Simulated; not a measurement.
Method: DFT PBE, scalar-relativistic, plane waves, PAW. All cells share a 420 eV cutoff and Γ-centred k meshes spaced about 0.3 Å⁻¹ or finer (0.25 for metals, 2π included). No spin polarisation in the final relaxations.

These are static total energies at zero pressure. All come from trial cells, and lower structures may exist.

Question: These unrelaxed guesses for MgSe are each relaxed within their symmetry. Order them by the energy at which they end, lowest first.
A.

```
CELL_PARAMETERS angstrom
-1.88716 1.88716 2.96256
1.88716 -1.88716 2.96256
1.88716 1.88716 -2.96256
ATOMIC_POSITIONS crystal
Mg 0.00000 0.00000 0.00000
Se 0.41400 0.41400 0.00000
```

B.

```
CELL_PARAMETERS angstrom
4.18000 0.00000 0.00000
-2.09000 3.61999 0.00000
0.00000 0.00000 6.75000
ATOMIC_POSITIONS crystal
Mg 0.66667 0.33333 0.50000
Mg 0.33333 0.66667 0.00000
Se 0.66667 0.33333 0.87500
Se 0.33333 0.66667 0.37500
```

C.

```
CELL_PARAMETERS angstrom
3.41611 0.00000 0.00000
-1.70805 2.95844 0.00000
0.00000 0.00000 10.47945
ATOMIC_POSITIONS crystal
Mg 0.33333 0.66667 0.75000
Mg 0.66667 0.33333 0.25000
Se 0.33333 0.66667 0.25000
Se 0.66667 0.33333 0.75000
```

Answer: B (ends in P6_3mc, wurtzite type, 0 meV/atom), A (ends in Fm-3m, rock salt type, 20 meV/atom), C (ends in P6_3/mmc, 43 meV/atom).

With atoms moved at random, P6_3mc and Fm-3m came back. Without a clear test, and held by symmetry: P6_3/mmc. The Fm-3m cell has the structure into which a cell as deposited in COD relaxes. Some candidate types were left out of the draw beforehand, so a known form may be missing.

Cost: 7 of the runs behind this (inputs of 2 to 4 atoms; 1 unconverged or failed) lasted 1.8 to 14 s of wall time each (median 5 s), on one thread of AMD EPYC 9R45 (Zen 5). Launch command: `dft run input.yaml --threads 1 --pin off --max-ram 2560MiB --backend cpu --events-out ev --progress --plain --runs-dir out`. The hosts were shared, and the program was a development build.
